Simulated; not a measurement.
MgRh: frozen-core PAW against all-electron methods

```
CELL_PARAMETERS angstrom
3.09920 0.00000 0.00000
0.00000 3.09920 0.00000
0.00000 0.00000 3.09920
ATOMIC_POSITIONS crystal
Mg 0.00000 0.00000 0.00000
Rh 0.50000 0.50000 0.50000
```

Atoms are numbered in the order listed.

The cell is COD entry 1539836, as deposited and not checked against the literature; nothing was relaxed.

Spin polarisation is left out, and whether a magnetic state lies lower isn't shown here.

Levels of theory: DFT, PBE, PAW with the program's default frozen-core files, scalar-relativistic; DFT, PBE, all-electron PAW with datasets made for the crystal, scalar-relativistic; DFT, PBE, all-electron LAPW, scalar-relativistic.

For PAW: a Γ-centred 13×13×13 k mesh, Fermi–Dirac smearing of 0.05 eV, cutoff 420 eV, no spin polarisation. The crystal-made all-electron datasets (AE datasets) take a cutoff of 260 eV at this cell. LAPW targets a basis error of 0.5 meV/atom. The runs share mesh, smearing and spin set-up. Plane-wave (PAW) pressures include the program's estimate of the Pulay term.

Stress and pressure are positive in compression.

Levels count from the Fermi level.

```
                      quantity     PAW  AE datasets    LAPW
                pressure (GPa)    2.73         2.70    2.70
highest filled level at M (eV)  -1.078       -1.078  -1.078
  lowest empty level at M (eV)   0.695        0.696   0.696
highest filled level at R (eV)  -3.097       -3.096  -3.096
  lowest empty level at R (eV)   0.756        0.756   0.756
```

PAW's pressure differs from the LAPW value by +0.03 GPa.

Timing: 3 timed runs behind this (inputs of 2 atoms) took 9.1 to 19 s of wall time each, on one thread (processor not recorded). The program was a development build.
